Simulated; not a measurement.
## GdTe under changes of volume

One of the cells (30.165 Å³/atom); the others are scaled copies at fixed shape and fractional positions:

```xyz
2
Lattice="0.0000 3.1129 3.1129 3.1129 0.0000 3.1129 3.1129 3.1129 0.0000" Properties=species:S:1:pos:R:3 pbc="T T T"
Gd    0.0000    0.0000    0.0000
Te    3.1129    3.1129    3.1129
```

The cell comes from a database or a generator and needn't be the stable form of this composition.

* Program: an electronic-structure code
* Functional: PBE
* Potentials or basis: built-in PAW
* Cutoff: 420 eV (not typed: the program's choice for these potentials)
* k mesh: 7 × 7 × 7
* Occupations: fermi-dirac, width 0.05 eV
* Spin: collinear spin, ferromagnetic start
* Starting moments: [7.0, 0.0] μB

```tsv
volume (Å³/atom)	energy over the lowest point (meV/atom)	pressure (GPa)
28.355	32.36	5.0
28.959	16.75	3.5
29.562	?	?
30.165	1.10	1.0
30.769	0.00	-0.1
31.372	2.76	-1.1
31.975	8.96	-1.9
```

Q: What does the run at 29.562 Å³/atom give?

A: Energy over the lowest point 6.52 meV/atom; pressure 2.2 GPa.

Worked out: A Birch-Murnaghan fit of order 3 (a polynomial in V^(-2/3)) to the other rows has its minimum at 30.63 Å³/atom with B0 = V·E''(V) = 53 GPa and B' = 4.6. It gives 6.52 meV/atom at 29.562 Å³/atom, against the run's 6.52, and -dE/dV = 2.1 GPa, against 2.2.

Energies are extrapolated to zero smearing.

Caveats: a cell with one magnetic atom can't hold antiferromagnetic order, which such compounds often take; without U or exact exchange the f levels are misplaced, which can shift volumes.

Time and hardware: 7 timed runs behind this (PBE single point; inputs of 2 atoms) took 2.2 to 3.7 s of wall time each (median 2.7 s), on 2 threads of Arm Neoverse V2. Launch command: `dft run input.yaml --threads 2 --pin off --max-ram 5120MiB --backend cpu --events-out ev --progress --plain --runs-dir out`. The hosts were shared, so the times are rough. The program was a development build.
